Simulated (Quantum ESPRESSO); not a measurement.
Crystal: HgS.

```
Hg S
1.0
     0.00000    2.79076    2.79076
     2.79076    0.00000    2.79076
     2.79076    2.79076    0.00000
Hg S
1 1
Cartesian
  0.0000 0.0000 0.0000
  2.7908 2.7908 2.7908
```

Measurements of this composition are mostly on another form, of space group No. 152.

Base run:

```yaml
Program: Quantum ESPRESSO 7.5
Functional: SCAN
Potentials_or_basis: SG15 PBE 1.2
Cutoff: 898 eV
Density_cutoff: 3592 eV
k_mesh: 6 × 6 × 6
Occupations: fermi-dirac, width 0.05 eV
Spin: no spin polarisation
```

Its results: band gap on the k mesh none (metal or under the smearing width); pressure -2.8 GPa.

After a change of settings the same cell gave: band gap on the k mesh none (metal or under the smearing width); pressure -0.9 GPa. Which change was it?
A. functional from SCAN to r2SCAN
B. functional from SCAN to revTPSS
C. functional from SCAN to TPSS
D. functional from SCAN to LDA; k mesh from 6 × 6 × 6 to 8 × 8 × 8

C.

Caveats: the potentials were made for another functional, which shifts forces and pressure; spin-orbit coupling is left out, which moves the levels of the heavy elements.

Timing: 9 timed runs behind this (inputs of 2 atoms) took 76 s to 8.3 min of wall time each (median 83 s), on one thread of Arm Neoverse V1. For example: LDA band structure, 78 s; r2SCAN band structure, 8 min; SCAN band structure, 8.2 min; revTPSS band structure, 8.3 min. Each time covers all that its run computed. The hosts were shared with other jobs.
